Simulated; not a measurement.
Method: DFT PBE, scalar-relativistic, plane waves, PAW. Settings: cutoff 420 eV, Γ-centred meshes no coarser than 0.19 Å⁻¹ for metals and 0.3 Å⁻¹ for insulators (2π included), Gaussian smearing.

These are static lattice energies at zero pressure. The comparison covers the computed candidates alone. The k mesh leaves about 4 meV/atom of noise in metals. No run is spin-polarised.

7 distinct structures were compared, and only named types are asked about.

Which is lower for TiMo, the zinc blende or the CoSn (Ti on Co sites) structure, and by how much?

The CoSn (Ti on Co sites) structure, by 1572 meV/atom. It takes 18.2 Å³/atom against 22.3.

Timing: 11 of the runs behind this (PBE cell relaxation) needed 2.9 s to 5 min of wall time each (median 76 s), on 1 to 4 threads of various Arm Neoverse and Intel Xeon processors (where recorded). Some shared hosts; development build.
